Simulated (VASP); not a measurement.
InTe:

```xyz
8
Lattice="-4.3088 4.3088 3.6005 4.3088 -4.3088 3.6005 4.3088 4.3088 -3.6005" Properties=species:S:1:pos:R:3 pbc="T T T"
In    0.0000    0.0000    5.4008
In    0.0000    0.0000    1.8003
In    4.3088    0.0000    1.8003
In    0.0000    4.3088    1.8003
Te    1.5441    5.8529    0.0000
Te    2.7647    1.5441    0.0000
Te    1.5441    2.7647    3.6005
Te    2.7647   -1.5441    3.6005
```

The cell is a database's computed one.

| Item | Value |
| --- | --- |
| Program | VASP 6.6.1 |
| Task | relaxation of cell and atoms |
| Functional | optB86b-vdW |
| Potentials or basis | VASP PAW PBE potentials, release 64 (In_d, Te) |
| Cutoff | 600 eV |
| k mesh | 6 × 6 × 6 |
| Occupations | fermi-dirac, width 0.05 eV |
| Spin | no spin polarisation |

At the start: pressure -0.3 GPa; volume 33.42 Å³/atom.

**Question.** Where does the relaxation end?

**Answer.** Over 7 steps the energy falls by 8.6 meV/atom and the volume is 31.86 Å³/atom (-4.7 %); space group I4/mcm (No. 140, to 0.05 Å).

Step by step:
```tsv
step	energy change (eV)	largest force (eV/Å)	pressure (GPa)	volume (Å³)
1	0.0000	0.2900	-0.32	267.39
2	-0.0203	0.2559	-0.21	264.81
3	-0.0580	0.1637	0.20	257.17
4	-0.0216	0.0169	1.35	242.29
5	-0.0625	0.1282	0.48	253.11
6	-0.0608	0.1325	-0.56	256.94
7	-0.0686	0.0015	-0.02	254.88
```

Final structure:
```cif
data_structure
_symmetry_space_group_name_H-M 'P 1'
_symmetry_Int_Tables_number 1
_cell_length_a 6.9564
_cell_length_b 6.9564
_cell_length_c 6.9564
_cell_angle_alpha 105.432
_cell_angle_beta 105.432
_cell_angle_gamma 117.893
_cell_volume 254.88
loop_
_atom_site_label
_atom_site_type_symbol
_atom_site_fract_x
_atom_site_fract_y
_atom_site_fract_z
_atom_site_occupancy
In1 In 0.75000 0.75000 0.00000 1
In2 In 0.25000 0.25000 0.00000 1
In3 In 0.25000 0.75000 0.50000 1
In4 In 0.75000 0.25000 0.50000 1
Te1 Te 0.68664 0.18664 0.87327 1
Te2 Te 0.18664 0.31336 0.50000 1
Te3 Te 0.81336 0.68664 0.50000 1
Te4 Te 0.31336 0.81336 0.12673 1
```

Caveat: the PAW data sets were made with another functional, which shifts forces and pressure a little.

The optB86b-vdW cell relaxation behind this (8 atoms in its input) took 70 min of wall time on 4 MPI ranks of AMD EPYC 7R43 (Zen 3). Launch command: `mpirun -np 4 vasp_std > vasp.out`. The host was shared, so the time is rough.
